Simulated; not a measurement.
Space group Fd-3m:1 (No. 227). a = 6.958 Å, b = 6.958 Å, c = 6.958 Å, α = 90.00°, β = 90.00°, γ = 90.00°
```
atom site symmetry x y z
  Mg    8b      -43m  0.0000  0.0000  0.5000
  Cu   16c      .-3m  0.1250  0.1250  0.1250
```

Equation of state of this MgCu2 structure (not necessarily the ground state), with shape and atoms relaxed at each volume where symmetry leaves them free. It has no gap at any of these volumes. Theory: DFT r2SCAN, scalar-relativistic, plane waves, PAW.

Plane waves to 500 eV, a k mesh through Γ of 10×10×10 on the computed 6-atom cell and Gaussian smearing (0.10 eV); no spin polarisation.

| V (Å³/atom) | E − E(largest V) (meV/atom) | P (GPa) |
| --- | --- | --- |
| 13.195 | 3.99 | 7.44 |
| 13.616 | -10.13 | 3.42 |
| 14.037 | -14.53 | 0.03 |
| 14.459 | -10.73 | -2.84 |
| 14.880 | 0.00 | -5.26 |

Problem. Fit a third-order Birch–Murnaghan equation to E(V).

Solution. V0 = 14.04 Å³/atom, B0 = 104 GPa, B0' = 4.6.

Cost: 5 runs of about 4.2 core-minutes in all, on Arm Neoverse V2 (shared hosts).